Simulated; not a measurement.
# EuCd (Pm-3m): a series of runs

The runs below take EuCd through single point, with PBE.

Program: an electronic-structure code. These are calculated values, not measurements. Logs are shortened: lines on timing, memory, paths and dates and some standing lists are left out, and cuts for length are marked.

**1. The crystal as given**

The structure is cubic, space group Pm-3m (No. 221). Conventional cell: a = 3.917 Å, b = 3.917 Å, c = 3.917 Å, α = 90.00°, β = 90.00°, γ = 90.00°. Eu (site symmetry m-3m) has 8 Cd at 3.39 Å as nearest neighbours. Cd (site symmetry m-3m) has 8 Eu at 3.39 Å as nearest neighbours.

The cell comes from a database or a generator and needn't be the stable form of this composition.

**2. Single point, PBE**

The input, input.yaml:

```yaml
crystal:
  lattice:
    - [3.91685441, 0.0, 0.0]
    - [0.0, 3.91685441, 0.0]
    - [0.0, 0.0, 3.91685441]
  atoms:
    - { symbol: Eu, position: [0.5, 0.5, 0.5] }
    - { symbol: Cd, position: [0.0, 0.0, 0.0] }
hamiltonian:
  xc: pbe
  pseudopotentials: { kind: paw }
kpoints:
  mp_grid: { grid: [7, 7, 7] }
scf:
  occupations: { method: fermi_dirac, width: 0.05 }
output:
  forces: true
  stress: true
  eigenvalues: true
  write_density: true
  write_potential: true
  elf: true
  volumetric_format: npy
```

Potentials or basis: built-in PAW.

On the command line:

```bash
> dft run input.yaml --threads 2 --pin off --max-ram 5632MiB --backend cpu --events-out ev --progress --plain --runs-dir out
```

Standard output:

```text
Warning: RAYON_NUM_THREADS=2 ignored (pool sized by the plan → 2); use --threads N
band count auto-derived: 26 (N_el = 37.0; filled up to band 19; 23 by the electrons, moments and atoms)
Engine: dft, x86_64-unknown-linux-gnu
Pseudopotentials: kind: paw
Pseudopotential: Eu, paw, valence charge 17, recommended cutoff 420 eV (normal), Eu.paw
Pseudopotential: Cd, paw, valence charge 20, recommended cutoff 420 eV (normal), Cd.paw
Functional definition: PBE
  parameter kappa = 0.804
  parameter beta = 0.06672455060314922
  exchange = pbe_x(kappa = kappa, mu = beta*pi^2/3)
  correlation = pbe_c(beta = beta)
Crystal: 2 atoms, lattice volume = 60.091 Å³
Basis set: ecut = 420 eV, 1189 PW (Γ), exchange–correlation on 54×54×54 points (8 copies of the dense FFT grid, shifted against one another)
Bands: 26, of which v1, the nominal top of the filled ones, is band 19 counted from 1 (18 counted from 0)
Symmetry: 48 space group operations
Space group: Pm-3m (ITA 221), of the structure as read, at distance tolerance 3.9e-5 Å
k-points: 20 of 343
Non-local potential: Eu, projectors of the file, l = 0: 3, l = 1: 2, l = 2: 2, l = 3: 3
Non-local potential: Cd, projectors of the file, l = 0: 3, l = 1: 2, l = 2: 2, l = 3: 1
PAW form: soft (Blöchl's): semilocal exchange-correlation on the pseudo side does not see the compensation charge
PAW one-centre angular grid: Eu, 590 points (default); XC on 64 Gauss nodes
PAW one-centre angular grid: Cd, 590 points (default); XC on 64 Gauss nodes
Initial density: superposition of atomic densities (neutral atoms: chi_scale 0, normalization atom), corrected by the library's trained network
Initial wavefunctions: pseudopotential atomic-orbital guess
Functional: x = pbe(κ = 0.804, μ = 0.2195149727645171), c = pbe(β = 0.06672455060314922)
SCF iter   1: F=—  HF=-17014.556965 eV  |F-HF|=—  |Δ(HF+E_count)|=         —  Δρ=1.40e-2  dr2=1.00e-1  ethr=1.77e-3  ⟨swp⟩=5.8  Hψ=1949  notcnv=0
preconditioner: auto → Kerker (q_TF=auto, 2.516 Å⁻¹)  [metal: Δε(μ)=0.005 eV  Ē_g=8.868 eV  σ=0.050 eV  W_gap=0.03  n_scr=18 (ndim 8)  ℏωp=24.9 eV  f_vac=0.000  D(μ)=52.21/eV (n_scr^D=2006)]
SCF iter   2: F=—  HF=-17014.558722 eV  |F-HF|=—  |Δ(HF+E_count)|=   1.76e-3  Δρ=7.08e-3  dr2=1.94e-2  ethr=2.71e-4  ⟨swp⟩=1.4  Hψ=687  notcnv=0
SCF iter   3: F=—  HF=-17014.569501 eV  |F-HF|=—  |Δ(HF+E_count)|=   1.08e-2  Δρ=5.94e-3  dr2=3.45e-3  ethr=5.25e-5  ⟨swp⟩=1.0  Hψ=520  notcnv=0
SCF iter   4: F=—  HF=-17014.581951 eV  |F-HF|=—  |Δ(HF+E_count)|=   1.24e-2  Δρ=7.02e-3  dr2=4.55e-3  ethr=9.32e-6  ⟨swp⟩=1.2  Hψ=525  notcnv=0
SCF iter   5: F=—  HF=-17014.587070 eV  |F-HF|=—  |Δ(HF+E_count)|=   5.12e-3  Δρ=5.11e-3  dr2=2.17e-3  ethr=9.32e-6  ⟨swp⟩=1.0  Hψ=520  notcnv=0
SCF iter   6: F=—  HF=-17014.595992 eV  |F-HF|=—  |Δ(HF+E_count)|=   8.92e-3  Δρ=4.81e-3  dr2=3.45e-3  ethr=5.86e-6  ⟨swp⟩=2.1  Hψ=746  notcnv=0
SCF iter   7: F=—  HF=-17014.621104 eV  |F-HF|=—  |Δ(HF+E_count)|=   2.51e-2  Δρ=7.16e-3  dr2=1.78e-2  ethr=5.86e-6  ⟨swp⟩=2.0  Hψ=936  notcnv=0
SCF iter   8: F=—  HF=-17014.606204 eV  |F-HF|=—  |Δ(HF+E_count)|=   1.49e-2  Δρ=5.54e-3  dr2=3.53e-3  ethr=5.86e-6  ⟨swp⟩=2.0  Hψ=825  notcnv=0
SCF iter   9: F=—  HF=-17014.610346 eV  |F-HF|=—  |Δ(HF+E_count)|=   4.14e-3  Δρ=3.41e-3  dr2=1.76e-3  ethr=5.86e-6  ⟨swp⟩=2.0  Hψ=958  notcnv=0
SCF iter  10: F=—  HF=-17014.617464 eV  |F-HF|=—  |Δ(HF+E_count)|=   7.12e-3  Δρ=1.22e-3  dr2=2.33e-4  ethr=4.76e-6  ⟨swp⟩=1.1  Hψ=633  notcnv=0
SCF iter  11: F=—  HF=-17014.618433 eV  |F-HF|=—  |Δ(HF+E_count)|=   9.69e-4  Δρ=1.98e-4  dr2=5.00e-6  ethr=6.29e-7  ⟨swp⟩=1.4  Hψ=595  notcnv=0
SCF iter  12: F=—  HF=-17014.618437 eV  |F-HF|=—  |Δ(HF+E_count)|=   3.19e-6  Δρ=5.42e-5  dr2=1.07e-6  ethr=1.35e-8  ⟨swp⟩=1.9  Hψ=782  notcnv=0
SCF iter  13: F=—  HF=-17014.618438 eV  |F-HF|=—  |Δ(HF+E_count)|=   1.07e-6  Δρ=2.13e-5  dr2=1.32e-7  ethr=2.88e-9  ⟨swp⟩=1.0  Hψ=520  notcnv=0
SCF iter  14: F=-17014.618438 eV  HF=-17014.618438 eV  |F-HF|=6.12e-9  |Δ(HF+E_count)|=   1.94e-7  Δρ=4.40e-6  dr2=5.96e-9  ethr=2.70e-10  ⟨swp⟩=9.3  Hψ=3346  notcnv=0
SCF 1 converged in 14 iterations: F = -17014.618438 eV  dr2 = 5.96e-9
SCF converged after 14 iterations
Free energy (F): -17014.618438 eV
Harris-Foulkes:  -17014.618438 eV  (|F-HF|=6.12e-9)
Internal energy: -17014.367698 eV  (E = F + TS)
E sigma→0 (E₀):  -17014.493068 eV
Entropy (-TS):   -0.250740 eV (-125.370 meV/atom)
Fermi energy:    11.509953 eV
--- Per-component energies (eV) ---
  E_band       = -455.167615
  E_kinetic    = 863.997215
  E_local      = -5275.340673  (includes V_loc(G=0)·N_el)
  E_nonlocal   = 486.075305
  E_hartree    = 2318.576688
  E_xc         = -357.932866
  E_vxc        = -429.472791  (∫ρ·V_xc dr)
  E_paw        = -10453.937980  (= ΣΔE_a)
  E_vpaw       = -737.582257  (= ΣTr[D̂ρ^β])
  E_aug_tail   = 0.000014  (compensation charges beyond the density's cutoff)
  E_ewald      = -4595.805402
  E_smearing   = -0.250740  (= −TS)
  E_closure    = -0.000000  (closes the sum)
  Σ components = -17014.618438   (vs F -17014.618438, Δ=0.00e0)
--- Forces (eV/Å), atoms counted from 1 ---
  atom   1  Eu     0.00000000     0.00000000     0.00000000
  atom   2  Cd    -0.00000000     0.00000000     0.00000000
  max |Σ_I F_I| component: 5.78e-30 eV/Å
--- Stress (GPa, compression-positive) ---
       -2.563852       0.000000       0.000000
       -0.000000      -2.563852       0.000000
        0.000000       0.000000      -2.563852
  P = ⅓ Tr σ = -2.5639 GPa (-25.639 kbar)
--- Band table (eV; the first three rows and the last of 20) ---
  k-point 0: bands = ["-90.9719", "-52.0104", "-52.0104", "-52.0104", "-29.4938", "-8.2995", "-8.2995", "-8.2995", "3.0261", "3.0261", "3.2099", "3.2099", "3.2099", "5.4925", "11.4143", "11.4416", "11.4416", "11.4416", "11.6431", "11.6431", "11.6431", "12.1604", "12.1604", "16.0398", "16.0398", "16.0398"]
  k-point 1: bands = ["-90.9719", "-52.0105", "-52.0104", "-52.0104", "-29.4917", "-8.3488", "-8.2959", "-8.2959", "3.0333", "3.0659", "3.2031", "3.2031", "3.2126", "5.7552", "11.4064", "11.4141", "11.4536", "11.4536", "11.6331", "11.6510", "11.6510", "11.9977", "12.2114", "14.8131", "14.8131", "15.4222"]
  k-point 2: bands = ["-90.9719", "-52.0108", "-52.0104", "-52.0104", "-29.4871", "-8.4570", "-8.2877", "-8.2877", "3.0495", "3.1550", "3.1881", "3.1881", "3.2188", "6.5051", "10.8221", "11.4137", "11.4826", "11.4860", "11.4860", "11.6152", "11.6712", "11.6712", "12.3281", "13.8566", "13.8566", "15.5931"]
  k-point 19: bands = ["-90.9719", "-52.0109", "-52.0109", "-52.0109", "-29.4633", "-8.4795", "-8.4790", "-8.4790", "3.1044", "3.1209", "3.1209", "3.3537", "3.3537", "9.4968", "10.4737", "10.4737", "11.0926", "11.4533", "11.4550", "11.4550", "11.7176", "11.7340", "11.7340", "12.6917", "15.6920", "15.8361"]
```

v_z.tsv:

```text
# z_ang	v_es[eV]	v_tot[eV]
# format = dft-planar-average/11
# xc	pbe
# density_cutoff_ev	1680
# datasets	Eu=:simpson_from_first_knot:soft	Cd=:simpson_from_first_knot:soft
# lattice	3.916854410	0.000000000	0.000000000
# lattice	0.000000000	3.916854410	0.000000000
# lattice	0.000000000	0.000000000	3.916854410
# sites	2
# site	63	1.958427205	1.958427205	1.958427205
# site	48	0.000000000	0.000000000	0.000000000
0.000000	7.504137e0	-3.230634e0
0.145069	7.621177e0	-3.008210e0
0.290137	7.930870e0	-2.398179e0
0.435206	8.351465e0	-1.533320e0
0.580275	8.813744e0	-6.001787e-1
0.725343	9.251802e0	2.376110e-1
[... 19 lines left out ...]
3.626717	7.930870e0	-2.398179e0
3.771786	7.621177e0	-3.008210e0
```

Wall time 0.9 s (2 threads of Intel Xeon 6975P-C (Granite Rapids), shared host); peak memory 0.4 GiB.

What came out:

* Free energy: -17014.6184 eV
* Pressure: -2.6 GPa
* Band gap on the k mesh: none (metal or under the smearing width)

Caveat: without U or exact exchange the f levels are misplaced, which can close gaps and shift moments and volumes.

**3. Single point, PBE, collinear spin, ferromagnetic start**

input.yaml: that of step 2 with these lines changed.

```diff
@@ -6,3 +6,3 @@
   atoms:
-    - { symbol: Eu, position: [0.5, 0.5, 0.5] }
+    - { symbol: Eu, position: [0.5, 0.5, 0.5], spin: 7.0 }
     - { symbol: Cd, position: [0.0, 0.0, 0.0] }
@@ -11,2 +11,4 @@
   pseudopotentials: { kind: paw }
+magnetization:
+  spin_polarized: true
 kpoints:
```

Potentials or basis: built-in PAW.

On the command line:

```bash
> dft run input.yaml --threads 2 --pin off --max-ram 5632MiB --backend cpu --events-out ev --progress --plain --runs-dir out
```

Wall time 2 s (2 threads of Intel Xeon 6975P-C (Granite Rapids), shared host); peak memory 0.42 GiB.

The run converged. Its results:

| Quantity | Value |
| --- | --- |
| Free energy | -17021.6670 eV |
| Pressure | 0.6 GPa |
| Band gap on the k mesh | none (metal or under the smearing width) |
| Net moment | 7.07 μB per cell |
| Absolute moment | 7.07 μB per cell |
| Site moments | Eu +6.83; Cd +0.03 μB |

Levels at points of the mesh, in eV from the Fermi level:
Spin up:
| k point | band 20 | band 21 | band 22 | band 23 | band 24 | band 25 |
| --- | --- | --- | --- | --- | --- | --- |
| (0.00, 0.00, 0.00) | -0.35 | -0.32 | 0.47 | 0.47 | 4.36 | 4.36 |
Spin down:
```tsv
k point	band 12	band 13	band 14	band 15	band 16	band 17	band 18	band 19
(0.00, 0.00, 0.00)	-8.45	-8.45	-5.91	1.22	1.22	3.61	3.61	3.61
```

Caveat: spin-orbit coupling is left out, which moves the levels of the heavy elements; without U or exact exchange the f levels are misplaced, which can close gaps and shift moments and volumes. The state reached can hang on the start; a lower one may exist.

**4. Single point, PBE, collinear spin, random start**

input.yaml: that of step 3 with these lines changed.

```diff
@@ -6,3 +6,3 @@
   atoms:
-    - { symbol: Eu, position: [0.5, 0.5, 0.5], spin: 7.0 }
+    - { symbol: Eu, position: [0.5, 0.5, 0.5], spin: -1.18 }
     - { symbol: Cd, position: [0.0, 0.0, 0.0] }
```

Potentials or basis: built-in PAW.

On the command line:

```bash
> dft run input.yaml --threads 2 --pin off --max-ram 5632MiB --backend cpu --events-out ev --progress --plain --runs-dir out
```

Standard output:

```text
Warning: where an SCF of this run starts from atoms to list the orders of its open shells, Eu (site 0, from 0) starts with -6.32 μB on its 4f shell, in the place of the -1.18 μB that the deck gives it: an open f shell starts with all that it can hold by Hund's first rule. To start from spheres of the given moment, type scf.initial_density.shell_occupations: []
Warning: RAYON_NUM_THREADS=2 ignored (pool sized by the plan → 2); use --threads N
band count auto-derived: 26 (N_el = 37.0; filled up to band 19; 24 by the electrons, moments and atoms)
Engine: dft, x86_64-unknown-linux-gnu
Pseudopotentials: kind: paw
Pseudopotential: Eu, paw, valence charge 17, recommended cutoff 420 eV (normal), Eu.paw
Pseudopotential: Cd, paw, valence charge 20, recommended cutoff 420 eV (normal), Cd.paw
Functional definition: PBE
  parameter kappa = 0.804
  parameter beta = 0.06672455060314922
  exchange = pbe_x(kappa = kappa, mu = beta*pi^2/3)
  correlation = pbe_c(beta = beta)
Crystal: 2 atoms, lattice volume = 60.091 Å³
Basis set: ecut = 420 eV, 1189 PW (Γ), exchange–correlation on 54×54×54 points (8 copies of the dense FFT grid, shifted against one another)
Bands: 26, of which v1, the nominal top of the filled ones, is band 19 counted from 1 (18 counted from 0)
Symmetry: 48 space group operations
Space group: Pm-3m (ITA 221), of the structure as read, at distance tolerance 3.9e-5 Å
Magnetic group: BNS 221.92 (UNI 1594), of the structure as read, at distance tolerance 3.9e-5 Å
k-points: 20 of 343
Non-local potential: Eu, projectors of the file, l = 0: 3, l = 1: 2, l = 2: 2, l = 3: 3
Non-local potential: Cd, projectors of the file, l = 0: 3, l = 1: 2, l = 2: 2, l = 3: 1
PAW form: soft (Blöchl's): semilocal exchange-correlation on the pseudo side does not see the compensation charge
PAW one-centre angular grid: Eu, 590 points (default); XC on 64 Gauss nodes
PAW one-centre angular grid: Cd, 590 points (default); XC on 64 Gauss nodes
Initial density: superposition of atomic densities (chi_scale 0.1, normalization cell)
Starting moments: Σ|m| = 1.18 μB on 1 of 2 sites
Initial wavefunctions: pseudopotential atomic-orbital guess
Functional: x = pbe(κ = 0.804, μ = 0.2195149727645171), c = pbe(β = 0.06672455060314922)
iter 1 solved again at ethr=2.83e-3 eV; its pass at ethr=3.10e-3 eV (dr2=1.05e0 eV) is discarded
SCF iter   1: F=—  HF=-17020.862251 eV  |F-HF|=—  |Δ(HF+E_count)|=         —  Δρ=4.21e-2 (↑2.12e-2 ↓4.21e-2)  dr2=1.05e0  dr2_m=4.14e-1  M=-6.765 μB ∫|m|=6.774 μB  β_m=0.30  ethr=2.83e-3  ⟨swp⟩=1.0  Hψ=5064  notcnv=0
Mixer restart at iter 1: flushing history
preconditioner: auto → Kerker (q_TF=auto, 2.516 Å⁻¹)  [metal: Δε(μ)=0.041 eV  Ē_g=10.737 eV  σ=0.050 eV  W_gap=0.19  n_scr=18 (ndim 8)  ℏωp=24.9 eV  f_vac=0.000  D(μ)=5.79/eV (n_scr^D=80)]
spin=Collinear: Kerker preconditioning applied to the charge; magnetization (m = ρ↑ − ρ↓) channel mixes plain (no charge-response kernel on spin).
SCF iter   2: F=—  HF=-17021.075540 eV  |F-HF|=—  |Δ(HF+E_count)|=   2.13e-1  Δρ=2.59e-2 (↑1.39e-2 ↓2.59e-2)  dr2=4.17e-1  dr2_m=1.69e-1  M=-6.766 μB ∫|m|=6.776 μB  β_m=0.47  ethr=2.83e-3  ⟨swp⟩=2.5  Hψ=1577  notcnv=0
SCF iter   3: F=—  HF=-17021.433811 eV  |F-HF|=—  |Δ(HF+E_count)|=   3.58e-1  Δρ=1.37e-2 (↑4.43e-3 ↓1.37e-2)  dr2=1.22e-1  dr2_m=3.34e-2  M=-6.839 μB ∫|m|=6.849 μB  β_m=0.63  ethr=1.13e-3  ⟨swp⟩=3.3  Hψ=2184  notcnv=0  defer=29
SCF iter   4: F=—  HF=-17021.628332 eV  |F-HF|=—  |Δ(HF+E_count)|=   1.95e-1  Δρ=5.40e-3 (↑2.25e-3 ↓5.40e-3)  dr2=4.60e-2  dr2_m=2.37e-3  M=-6.956 μB ∫|m|=6.963 μB  β_m=0.82  ethr=3.30e-4  ⟨swp⟩=3.3  Hψ=2300  notcnv=0  defer=29
SCF iter   5: F=—  HF=-17021.669295 eV  |F-HF|=—  |Δ(HF+E_count)|=   4.10e-2  Δρ=2.20e-3 (↑1.60e-3 ↓2.20e-3)  dr2=1.34e-2  dr2_m=2.37e-4  M=-7.050 μB ∫|m|=7.054 μB  β_m=0.90  ethr=1.24e-4  ⟨swp⟩=3.1  Hψ=2347  notcnv=0  defer=51
SCF iter   6: F=—  HF=-17021.667919 eV  |F-HF|=—  |Δ(HF+E_count)|=   1.38e-3  Δρ=7.93e-4 (↑5.61e-4 ↓7.93e-4)  dr2=8.48e-4  dr2_m=4.50e-5  M=-7.081 μB ∫|m|=7.084 μB  β_m=0.95  ethr=3.62e-5  ⟨swp⟩=2.8  Hψ=1998  notcnv=0  defer=51
SCF iter   7: F=—  HF=-17021.668661 eV  |F-HF|=—  |Δ(HF+E_count)|=   7.41e-4  Δρ=3.05e-4 (↑1.11e-4 ↓3.05e-4)  dr2=1.03e-4  dr2_m=1.39e-5  M=-7.069 μB ∫|m|=7.072 μB  β_m=0.98  ethr=2.29e-6  ⟨swp⟩=2.1  Hψ=1937  notcnv=0  defer=51
SCF iter   8: F=—  HF=-17021.668656 eV  |F-HF|=—  |Δ(HF+E_count)|=   4.50e-6  Δρ=9.84e-5 (↑2.34e-5 ↓9.84e-5)  dr2=5.65e-6  dr2_m=1.33e-6  M=-7.072 μB ∫|m|=7.075 μB  β_m=0.99  ethr=2.78e-7  ⟨swp⟩=2.0  Hψ=1802  notcnv=0  defer=51
SCF iter   9: F=—  HF=-17021.666973 eV  |F-HF|=—  |Δ(HF+E_count)|=   1.68e-3  Δρ=3.54e-5 (↑1.25e-5 ↓3.54e-5)  dr2=8.34e-7  dr2_m=2.02e-7  M=-7.071 μB ∫|m|=7.074 μB  β_m=0.99  ethr=1.53e-8  ⟨swp⟩=2.0  Hψ=1641  notcnv=0  defer=51
SCF iter  10: F=—  HF=-17021.666974 eV  |F-HF|=—  |Δ(HF+E_count)|=   9.77e-7  Δρ=6.96e-6 (↑3.90e-6 ↓6.96e-6)  dr2=6.49e-8  dr2_m=4.81e-9  M=-7.071 μB ∫|m|=7.074 μB  β_m=1.00  ethr=2.25e-9  ⟨swp⟩=2.0  Hψ=1628  notcnv=0  defer=51
SCF iter  11: F=-17021.666974 eV  HF=-17021.666974 eV  |F-HF|=1.15e-9  |Δ(HF+E_count)|=   6.77e-8  Δρ=1.93e-6 (↑1.04e-6 ↓1.93e-6)  dr2=4.24e-9  dr2_m=5.23e-10  M=-7.071 μB ∫|m|=7.073 μB  ethr=1.75e-10  ⟨swp⟩=10.3  Hψ=7315  notcnv=0
SCF 1 converged in 11 iterations: F = -17021.666974 eV  dr2 = 4.24e-9
SCF converged after 11 iterations
Magnetization: -7.0706 μB (14.9647 up, 22.0353 down)
Absolute magnetization: 7.0743 μB (∫|ρ↑−ρ↓|, with the PAW one-centre terms)
Spin contamination: 0.0176 ħ² per cell (⟨S²⟩ above its minimum at these occupations)
Per-site moments (μB) at R_I (Å): [(-6.831597312160611, 1.3992393615688576), (-0.03150523803988997, 1.3992393615688576)]
Free energy (F): -17021.666974 eV
Harris-Foulkes:  -17021.666974 eV  (|F-HF|=1.15e-9)
Internal energy: -17021.644304 eV  (E = F + TS)
E sigma→0 (E₀):  -17021.655639 eV
Entropy (-TS):   -0.022671 eV (-11.335 meV/atom)
Fermi energy:    11.529366 eV
--- Per-component energies (eV) ---
  E_band       = -451.445531
  E_kinetic    = 857.311188
  E_local      = -5297.023824  (includes V_loc(G=0)·N_el)
  E_nonlocal   = 502.071082
  E_hartree    = 2334.739472
  E_xc         = -355.151950
  E_vxc        = -426.009466  (∫ρ·V_xc dr)
  E_paw        = -10467.784884  (= ΣΔE_a)
  E_vpaw       = -757.273211  (= ΣTr[D̂ρ^β])
  E_aug_tail   = 0.000013  (compensation charges beyond the density's cutoff)
  E_ewald      = -4595.805402
  E_smearing   = -0.022671  (= −TS)
  E_closure    = 0.000000  (closes the sum)
  Σ components = -17021.666974   (vs F -17021.666974, Δ=0.00e0)
--- Forces (eV/Å), atoms counted from 1 ---
  atom   1  Eu     0.00000000     0.00000000     0.00000000
  atom   2  Cd    -0.00000000     0.00000000    -0.00000000
  max |Σ_I F_I| component: 2.39e-29 eV/Å
--- Stress (GPa, compression-positive) ---
        0.557288      -0.000000       0.000000
        0.000000       0.557288       0.000000
        0.000000       0.000000       0.557288
  P = ⅓ Tr σ = 0.5573 GPa (5.573 kbar)
--- Band table (eV; the first three rows and the last of 40) ---
  k-point 0 ↑: bands = ["-91.0981", "-52.1385", "-52.1385", "-52.1385", "-26.8214", "-6.2393", "-6.2393", "-6.2393", "2.8977", "2.8977", "3.0788", "3.0788", "3.0788", "5.6163", "12.7538", "12.7538", "15.1408", "15.1408", "15.1408", "15.7356", "15.7356", "15.7356", "15.9199", "17.0311", "17.0311", "17.0311"]
  k-point 1 ↑: bands = ["-91.0981", "-52.1386", "-52.1385", "-52.1385", "-26.8187", "-6.3039", "-6.2348", "-6.2348", "2.9043", "2.9377", "3.0735", "3.0735", "3.0814", "5.8864", "12.4744", "12.8121", "14.8563", "14.8563", "14.8958", "15.7023", "15.7347", "15.7347", "15.9165", "16.2667", "16.2667", "16.7356"]
  k-point 2 ↑: bands = ["-91.0981", "-52.1389", "-52.1385", "-52.1385", "-26.8127", "-6.4447", "-6.2245", "-6.2245", "2.9191", "3.0274", "3.0619", "3.0619", "3.0874", "6.6499", "11.1780", "12.9577", "14.2338", "14.2338", "15.2006", "15.6108", "15.7581", "15.7581", "15.9088", "16.0469", "16.0469", "16.8736"]
  k-point 19 ↓: bands = ["-91.1023", "-52.1424", "-52.1424", "-52.1424", "-29.8628", "-8.7332", "-8.7326", "-8.7326", "2.9678", "2.9842", "2.9842", "3.2155", "3.2155", "9.3485", "10.3212", "10.3212", "10.9055", "11.1607", "11.1622", "11.1622", "11.2518", "11.2728", "11.2728", "12.5282", "15.5004", "15.6512"]
```

It took 1.9 s on 2 threads of Intel Xeon 6975P-C (Granite Rapids), shared host; peak memory 0.42 GiB.

What came out:

```yaml
Free_energy: -17021.6670 eV
Pressure: 0.6 GPa
Band_gap_on_the_k_mesh: none (metal or under the smearing width)
Net_moment: -7.07 μB per cell
Absolute_moment: 7.07 μB per cell
Site_moments: Eu -6.83; Cd -0.03 μB
```

Levels at points of the mesh, in eV from the Fermi level:
Spin up:
```
           k point  band 11  band 12  band 13  band 14  band 15  band 16  band 17  band 18  band 19  band 20
(0.00, 0.00, 0.00)    -8.45    -8.45    -8.45    -5.91     1.22     1.22     3.61     3.61     3.61     4.21
```
Spin down:
```
           k point  band 19  band 20  band 21  band 22  band 23  band 24  band 25  band 26
(0.00, 0.00, 0.00)    -0.35    -0.35    -0.32     0.47     0.47     4.36     4.36     4.36
```

Caveat: spin-orbit coupling is left out, which moves the levels of the heavy elements; without U or exact exchange the f levels are misplaced, which can close gaps and shift moments and volumes.

**5. Overview**

```tsv
spin	gap on the mesh (eV)	pressure (GPa)	moment (μB)
off	none	-2.6	-
collinear, ferromagnetic start	none	0.6	7.07
collinear, random start	none	0.6	7.07
```

Alike in all rows: task single point; level PBE; potentials or basis built-in PAW; cell as given; k mesh 7 × 7 × 7; cutoff (eV) 420; smearing fermi-dirac 0.05 eV.

Every run on the cell as given and a fine mesh finds a metal.

Caveats: without U or exact exchange the f levels are misplaced, which can close gaps and shift moments and volumes; spin-orbit coupling is left out, which moves the levels of the heavy elements (some runs).

Absolute energies hang on the potentials; compare differences alone.
